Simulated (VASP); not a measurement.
ScPt:

```
Sc Pt
1.0
     3.28943    0.00000    0.00000
     0.00000    3.28943    0.00000
     0.00000    0.00000    3.28943
Sc Pt
1 1
Direct
  0.50000 0.50000 0.50000
  0.00000 0.00000 0.00000
```

The cell comes from a database or a generator and needn't be the stable form of this composition.

| Quantity | Value |
| --- | --- |
| Program | VASP 6.6.1 |
| Task | relaxation of cell and atoms |
| Functional | PBEsol |
| Potentials or basis | VASP PAW PBE potentials, release 64 (Sc_sv, Pt) |
| Cutoff | 600 eV |
| k mesh | 12 × 12 × 12 |
| Occupations | gaussian, width 0.1 eV |
| Spin | no spin polarisation |

At the start: pressure -3.5 GPa; volume 17.80 Å³/atom.

Task: Where does the relaxation end?

Result: Over 3 steps the energy falls by 4.8 meV/atom and the volume is 17.37 Å³/atom (-2.4 %); space group Pm-3m (No. 221, to 0.05 Å).

Step by step:
| step | energy change (eV) | largest force (eV/Å) | pressure (GPa) | volume (Å³) |
| --- | --- | --- | --- | --- |
| 1 | 0.0000 | 0.0000 | -3.51 | 35.59 |
| 2 | 0.0084 | 0.0000 | 5.33 | 33.62 |
| 3 | -0.0096 | 0.0000 | -0.02 | 34.74 |

Final structure:
```
Sc Pt
1.0
     3.26303    0.00000    0.00000
     0.00000    3.26303    0.00000
     0.00000    0.00000    3.26303
Sc Pt
1 1
Direct
  0.50000 0.50000 0.50000
  0.00000 0.00000 0.00000
```

Caveat: the PAW data sets were made with another functional, which shifts forces and pressure a little.

Time and hardware: the PBEsol cell relaxation behind this (2 atoms in its input) needed 69 s of wall time on one MPI rank of Intel Xeon 6975P-C (Granite Rapids). Command: `mpirun -np 1 vasp_std > vasp.out`. The host was shared, so the time is rough.
